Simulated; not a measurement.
Sn₂Ir under pressure: fit and missing row

Sn₂Ir, Fm-3m, a = 6.365 Å. The structure is a COD entry; whether it is the stable form wasn't checked. The program: r2SCAN, PAW, 500 eV, Γ-centred 12×12×12 mesh on 3 atoms, Gaussian smearing 0.10 eV; no spin polarisation. Cell and atoms are relaxed at each pressure, and no other structure is tried, so the rows at high pressure may lie past a change of phase.

| V (Å³/atom) | P (GPa) |
| --- | --- |
| 15.659 | 90.01 |
| 17.219 | 49.96 |
| 18.751 | 24.97 |
| 19.925 | 11.99 |
| 20.880 | 4.00 |
| 21.324 | 1.00 |
| 21.487 | 0.00 |
| ? | -1.00 |

Take V0 = 21.487 Å³/atom, fit the third-order Birch–Murnaghan form to the other rows, and predict the missing volume.

With the Eulerian strain f = ½[(V0/V)^(2/3) − 1] and y = P/[3f(1 + 2f)^(5/2)], the form is the line y = B0 + 1.5 B0 (B0′ − 4) f. Rows (f, y): 0.11742, 150.8; 0.07954, 144.8; 0.04753, 139.6; 0.02580, 136.6; 0.00964, 131.9; 0.00254, 129.6. Means f = 0.04708, y = 138.88; Σ(Δf)² = 0.009840, ΣΔfΔy = 1.754; the slope is their ratio. y = 130.5 + 178.3 f GPa, so B0 = 130.5 GPa and B0′ = 4 + 2 × (178.3)/(3 × 130.5) = 4.91. P = -1.00 GPa is met at f = -0.00260 (y = 130.04), so V = V0 (1 + 2f)^(−3/2) = 21.655 Å³/atom. The run gave 21.661 Å³/atom, so the fit is 0.006 Å³/atom too low, within the rms miss on the fitted rows (0.008 Å³/atom).

Spin–orbit coupling is left out, which can shift energies with elements as heavy as these.

Timing: 8 of the runs behind this (inputs of 3 atoms) took 41 s to 1.7 min of wall time each (median 46 s), on one thread of Arm Neoverse V1 or Intel Xeon at 2.7 GHz. Among them: r2SCAN cell relaxation, 1.7 min. Launch command: `dft run input.yaml --threads 1 --pin off --max-ram 2560MiB --backend cpu --events-out ev --progress --plain --runs-dir out`. The hosts were shared, and the program was a development build.
